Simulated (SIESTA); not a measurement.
Crystal: NbRu3.

```
Ru Nb
1.0
     2.77506    0.00000    0.00000
    -1.38753    2.40327    0.00000
     0.00000    0.00000    9.01327
Ru Nb
3 1
Direct
  0.33333 0.66667 0.23509
  0.33333 0.66667 0.76491
  0.00000 0.00000 0.00000
  0.00000 0.00000 0.50000
```

The cell comes from a database or a generator and needn't be the stable form of this composition.

Base run:

```yaml
Program: SIESTA 5.4.2
Functional: PBEsol
Potentials_or_basis: PseudoDojo 0.4 standard (PBEsol files)
Basis: DZP (energy shift 0.003 Ry; two zetas on semicore shells)
Grid_cutoff: 800 Ry
Energy_shift: 0.003 Ry
k_mesh: 11 × 11 × 3
Occupations: fermi-dirac, width 0.05 eV
Spin: no spin polarisation
```

Its results: band gap on the k mesh none (metal or under the smearing width); pressure -9.1 GPa; largest force 0.103 eV/Å.

Task: The run is repeated on the same cell with these changes: functional from PBEsol to LDA; potentials or basis from PseudoDojo 0.4 standard (PBEsol files) to PseudoDojo 0.4 standard (LDA files). What comes out?

Result: Band gap on the k mesh none (metal or under the smearing width); pressure -14.0 GPa; largest force 0.164 eV/Å.

Caveats: the basis of atomic orbitals isn't converged, which shifts pressures, moduli and gaps.

Wall times with 4 atoms in the input: LDA band structure, 2.7 min; PBEsol single point, 2.9 min. They ran on one thread of Intel Xeon 6975P-C (Granite Rapids). Launch command: `siesta < NbRu3.fdf > NbRu3.out 2>&1`. The times give a sense of scale, and aren't a controlled comparison. The hosts were shared with other jobs, which can slow a run.
